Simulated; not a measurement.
**How much do the gradients of K₃NbHOF₇ depend on the method?**

Cell: a Materials Project structure (computed, not necessarily an observed phase), atoms as given.

```cif
data_K3NbHOF7
_symmetry_space_group_name_H-M 'C2/c'
_symmetry_Int_Tables_number 15
_cell_length_a 8.8832
_cell_length_b 14.3666
_cell_length_c 7.0035
_cell_angle_alpha 90.000
_cell_angle_beta 93.646
_cell_angle_gamma 90.000
loop_
_atom_site_label
_atom_site_type_symbol
_atom_site_symmetry_multiplicity
_atom_site_Wyckoff_symbol
_atom_site_fract_x
_atom_site_fract_y
_atom_site_fract_z
K1 K 4 e 0.5000 0.8406 0.7500
K3 K 8 f 0.7706 0.9035 0.2856
Nb Nb 4 e 0.5000 0.3343 0.7500
H H 4 b 0.5000 0.0000 0.5000
O O 4 e 0.5000 0.4588 0.7500
F13 F 4 e 0.5000 0.1869 0.7500
F15 F 8 f 0.7835 0.8179 0.6645
F19 F 8 f 0.4523 0.3183 0.0243
F23 F 8 f 0.6201 0.9741 0.9788
```

One atom of each set is listed; the run and its k-mesh use a cell of 26 atoms with edges of 8.45, 8.45, 7.00 Å.

First run. Level of theory: DFT, PBE, plane waves and PAW, scalar-relativistic, 420 eV cutoff, Γ-centred 3×3×3 k-points, Fermi–Dirac smearing 0.02 eV.

```tsv
site	V_zz (10²¹ V/m²)	η
K1	0.91	0.77
K3	-0.84	0.17
Nb	-15.45	0.19
H	0.79	0.14
O	-4.89	0.04
F13	2.98	0.14
F15	5.34	0.74
F19	5.66	0.65
F23	10.40	0.08
```

Second run. The same atoms and settings, except that the functional is r2SCAN and the cutoff is 500 eV.

Task: What does the second run give?

Result: 

| site | V_zz | η | change of V_zz |
| --- | --- | --- | --- |
| K1 | 1.03 | 0.81 | +0.12 |
| K3 | -0.89 | 0.16 | -0.05 |
| Nb | -14.73 | 0.20 | +0.72 |
| H | 0.62 | 0.19 | -0.17 |
| O | -4.80 | 0.05 | +0.09 |
| F13 | 3.01 | 0.04 | +0.03 |
| F15 | 5.40 | 0.70 | +0.06 |
| F19 | 5.71 | 0.64 | +0.05 |
| F23 | 10.68 | 0.08 | +0.28 |

The largest change of V_zz is on Nb, from -15.45 to -14.73. In per cent, |V_zz| changes by +5 to +13 on K, -5 on Nb, -21 on H, -2 on O, +1 to +3 on F (all sites that start above 0.5).

Without spin–orbit coupling (the program notes it for Nb) the gradients can shift by some per cent, and by up to a factor of two, as the program warns.
For the first run: The largest force is 1.3 eV/Å, so the atoms aren't at the calculated equilibrium and relaxing them would move these values.
For the second run: The largest force is 1.8 eV/Å, so the atoms aren't at the calculated equilibrium and relaxing them would move these values.

Of two timed runs behind this (inputs of 26 atoms), the shorter needed 29 s of wall time and the longer 60 s, on one thread of Intel Xeon 6975P-C (Granite Rapids). Launch command: `dft run input.yaml --threads 1 --pin off --max-ram 2560MiB --backend cpu --events-out ev --progress --plain --runs-dir out`. The hosts were shared, and the program was a development build.
